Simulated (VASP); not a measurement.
The system is AlP.

```xyz
2
Lattice="0.0000 2.7255 2.7255 2.7255 0.0000 2.7255 2.7255 2.7255 0.0000" Properties=species:S:1:pos:R:3 pbc="T T T"
P     4.0882    4.0882    4.0882
Al    0.0000    0.0000    0.0000
```

Base run:

```yaml
Program: VASP 6.6.1
Functional: r2SCAN-EpsX
Potentials_or_basis: VASP PAW PBE potentials, release 64 (P, Al)
Cutoff: 520 eV
k_mesh: 6 × 6 × 6
Occupations: gaussian, width 0.02 eV
Spin: no spin polarisation
```

Its results: band gap on the k mesh 2.49 eV, indirect (least direct gap 4.67 eV); pressure 0.6 GPa.

Task: After a change of settings the same cell gave: band gap on the k mesh 2.09 eV, indirect (least direct gap 4.08 eV); pressure 1.2 GPa. Which change was it?
A. functional from r2SCAN-EpsX to PBE0
B. functional from r2SCAN-EpsX to HSE03
C. functional from r2SCAN-EpsX to HSE06

Result: B.

Caveats: the PAW data sets were made with another functional, which shifts forces and pressure a little.

Run times: 4 timed runs behind this (inputs of 2 atoms) needed 2.8 to 5 min of wall time each, on 4 MPI ranks of Intel Xeon Platinum 8259CL (Skylake/Cascade Lake). Of these: PBE0 band structure, 2.8 min; r2SCAN-EpsX band structure, 5 min. This isn't a like-for-like benchmark. The hosts were shared with other jobs.
